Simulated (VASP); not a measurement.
The system is AlPt3.

```
Pt Al
1.0
     3.88993    0.00000    0.00000
     0.00000    3.88993    0.00000
     0.00000    0.00000    3.88993
Pt Al
3 1
Cartesian
  1.9450 0.0000 1.9450
  1.9450 1.9450 0.0000
  0.0000 1.9450 1.9450
  0.0000 0.0000 0.0000
```

The cell comes from a database or a generator and needn't be the stable form of this composition.

- Program: VASP 6.6.1
- Task: single point
- Functional: PBE
- Potentials or basis: VASP PAW PBE potentials, release 64 (Pt, Al)
- Cutoff: 520 eV
- k mesh: 7 × 7 × 7
- Occupations: fermi-dirac, width 0.05 eV
- Spin: no spin polarisation

On this cell: pressure 5.0 GPa; largest force zero by symmetry; band gap on the k mesh none (metal or under the smearing width).

The same run follows on a disturbed copy (atoms moved at random, drawn with an rms of 0.05 Å):

```
Pt Al
1.0
     3.88993    0.00000    0.00000
     0.00000    3.88993    0.00000
     0.00000    0.00000    3.88993
Pt Al
3 1
Direct
  0.49540 0.98799 0.50235
  0.49932 0.50867 0.00152
  0.00653 0.49793 0.50912
  0.00803 0.99534 0.99411
```

Q: What changes?

A: The energy (extrapolated to zero smearing) moves by +15.7 meV/atom; pressure 5.7 GPa; largest force 1.197 eV/Å; band gap on the k mesh none (metal or under the smearing width).

Forces in eV/Å, atoms in the order of the input:
```
Pt   0.487  1.082 -0.157
Pt   0.368 -0.784  0.331
Pt  -0.668 -0.466 -0.355
Al  -0.187  0.168  0.181
```

Stress tensor (GPa, compression positive):
```
5.56 0.12 0.02
0.12 5.76 0.03
0.02 0.03 5.90
```

Of two timed runs behind this (PBE single point; inputs of 4 atoms), the shorter took 30 s of wall time and the longer 2.8 min, on one MPI rank of Intel Xeon Platinum 8488C (Sapphire Rapids). Launch command: `mpirun -np 1 vasp_std > vasp.out`. The hosts were shared with other jobs.
